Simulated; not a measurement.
# InP: the effect of functional

The system is InP.

```
In P
1.0
     0.00000    2.73141    2.73141
     2.73141    0.00000    2.73141
     2.73141    2.73141    0.00000
In P
1 1
Direct
  0.00000 0.00000 0.00000
  0.50000 0.50000 0.50000
```

Measurements of this composition are mostly on another form, of space group No. 216.

The cell isn't the ideal one: volume scaled by 0.96.

Alike in all runs:

| Property | Result |
| --- | --- |
| Program | unnamed code |
| Task | single point |
| Potentials or basis | all-electron LAPW, scalar-relativistic |
| Basis error allowed | 0.001 eV/atom |
| k mesh | 8 × 8 × 8 |
| Occupations | fermi-dirac, width 0.05 eV |
| Spin | no spin polarisation |

```csv
functional,cutoff,pressure (GPa)
LDA,203 eV (chosen from the basis error),-2.2
PBEsol,202 eV (chosen from the basis error),-0.3
r2SCAN,202 eV (chosen from the basis error),?
```

Question: What does the run with functional r2SCAN give?

Answer: Pressure 1.4 GPa.

Wall time of the runs with 2 atoms in the input: PBEsol single point, 9.1 s; LDA single point, 9.5 s; r2SCAN single point, 13 s. They ran on one thread of AMD EPYC 7R43 (Zen 3). The times give a sense of scale, and aren't a controlled comparison. The hosts were shared, so the times are rough. The program was a development build.
